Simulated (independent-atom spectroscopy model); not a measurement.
# CoWO₄: microprobe k-ratios

Material: CoWO₄, density 7.749 g/cm³ (from a cell in the Crystallography Open Database). k-ratios are calculated against notional pure-element standards by Monte Carlo with 8000 tracks; absorption is included, secondary fluorescence is not, and H to Be give no line. Absorption of lines under 1 keV comes from tables that are poor there, so their k-ratios are uncertain by tens of per cent; lines near an edge of the matrix are ill-defined too.

Input settings:

```yaml
task: "epma"
elements: ["Co", "W", "O"]
counts: [1, 1, 4]
density: 7.749   # g/cm^3
beam_energy: 20.0   # keV
take_off_angle: 52.5   # deg
```

Beam 20 keV at normal incidence, take-off angle 52.5°.

```
 line  mass share (%)  k-ratio  k / mass fraction  escaping fraction  mean depth (nm)
Co Kα            19.2    0.195               1.02               0.95              290
 W Lα            59.9    0.504               0.84               0.96              260
 O Kα            20.9   0.0945               0.45               0.21              400
```

Run: 0.62 s of CPU time on 1 thread of Intel(R) Xeon(R) Processor @ 2.60GHz (shared host), peak memory 0.87 GiB. The time includes the standards where they had not yet been cached.
